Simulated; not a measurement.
## BAsO₄: pressure coefficient of the gap from its deformation potential

All numbers below come from an electronic-structure code, DFT r2SCAN, scalar-relativistic, plane waves, PAW. Cutoff 500 eV, mesh 8×8×8 in the first runs.

The relaxed cell is I-4 with a = 4.486 Å, c = 6.814 Å. An equation of state gives B0 = 55.6 GPa at V0 = 11.424 Å³/atom, and gaps on the k mesh of 5.568 eV at 11.082 Å³/atom, 5.522 eV at 11.424 Å³/atom, 5.476 eV at 11.767 Å³/atom.

Q: Predict dE_g/dP at zero pressure, and compare with cells relaxed under pressure.

A: A parabola in ln V through the three points has the slope a = dE_g/d ln V = -1.54 eV at V0. Since dP = −B d ln V, dE_g/dP = −a/B = 27.7 meV/GPa. Separate runs under pressure gave gaps (over the zone) of 5.493 eV at -0.97 GPa, 5.522 eV at 0.00 GPa, 5.548 eV at 0.95 GPa, a slope of 28.2 meV/GPa at zero. The two routes agree within 0.5 meV/GPa. Compression widens this gap. Pressure coefficients of semilocal functionals are as a rule better than their gaps.

Timing: 19 of the runs behind this (inputs of 6 atoms) took 46 s to 4.5 min of wall time each (median 2.7 min), on one thread of Arm Neoverse V1 or Intel Xeon Platinum 8259CL (Skylake/Cascade Lake). The hosts were shared, so the times are rough. The program was a development build.
